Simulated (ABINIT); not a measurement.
Crystal: Li2O.

```xyz
3
Lattice="0.0000 2.3269 2.3269 2.3269 0.0000 2.3269 2.3269 2.3269 0.0000" Properties=species:S:1:pos:R:3 pbc="T T T"
O     0.0000    0.0000    0.0000
Li    1.1634    1.1634    1.1634
Li    3.4903    3.4903    3.4903
```

The cell comes from a database or a generator and needn't be the stable form of this composition.

Base run:

| Quantity | Value |
| --- | --- |
| Program | ABINIT 10.8.3 (patched build) |
| Functional | BP86 |
| Potentials or basis | JTH PAW PBE v2.0 |
| Cutoff | 626 eV |
| k mesh | 10 × 10 × 10 |
| Occupations | fermi-dirac, width 0.05 eV |
| Spin | no spin polarisation |

Its results: band gap on the k mesh 5.04 eV, indirect (least direct gap 5.17 eV); pressure -1.3 GPa.

**Question.** The run is repeated on the same cell with these changes: functional from BP86 to PBE; k mesh from 10 × 10 × 10 to 13 × 13 × 13. What comes out?

**Answer.** Band gap on the k mesh 4.98 eV, indirect (least direct gap 5.08 eV); pressure -1.7 GPa.

Several settings changed at once, so the effect can't be laid on one alone.

Caveats: the PAW data sets were made with another functional, which shifts forces and pressure a little (some runs); an odd mesh through Γ misses points on the zone boundary, where band edges often lie (some runs).

Wall times with 3 atoms in the input: PBE single point, 23 s; BP86 band structure, 34 s. They ran on one thread of Arm Neoverse V2. Launch command: `abinit run.abi > log 2>&1`. This isn't a like-for-like benchmark. The hosts were shared, so the times are rough.
